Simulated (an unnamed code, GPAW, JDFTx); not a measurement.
PbO: programs and potentials compared

```
CELL_PARAMETERS angstrom
3.99000 0.00000 0.00000
0.00000 3.99000 0.00000
0.00000 0.00000 5.01000
ATOMIC_POSITIONS crystal
Pb 0.50000 0.00000 0.76000
Pb 0.00000 0.50000 0.24000
O 0.50000 0.50000 0.00000
O 0.00000 0.00000 0.00000
```

Alike in all runs: task band structure; functional PBEsol; k mesh 5 × 5 × 4; occupations fermi-dirac, width 0.05 eV; no spin polarisation; no spin-orbit coupling. Pressure is positive in compression and, in plane waves, holds the error of the finite cutoff. Gaps are the smaller of the mesh's and the band path's.

```tsv
program and potentials	plane-wave cutoff (eV)	notes	band gap (eV)	pressure (GPa)	largest force (eV/Å)
GPAW, PAW data sets generated for this functional	800	-	1.06	-1.59	0.396
JDFTx, PseudoDojo-SR-PBEsol-0.4.1-standard	1143	-	1.08	-	-
unnamed code, all-electron LAPW, scalar-relativistic	-	-	?	?	?
```

Q: Estimate from the other rows what the run with the unnamed code, all-electron LAPW, scalar-relativistic gave.

A: Band gap 1.09 eV; pressure -0.88 GPa; largest force 0.327 eV/Å. The other rows, which needn't bracket it: band gap 1.06 to 1.08; pressure -1.59; largest force 0.396.

Wall times with 4 atoms in the input: PBEsol band structure in the unnamed code, 28 s on 2 threads of Arm Neoverse V2. Time covers all that its run computed. The hosts were shared, so the times are rough. The unnamed code was a development build.
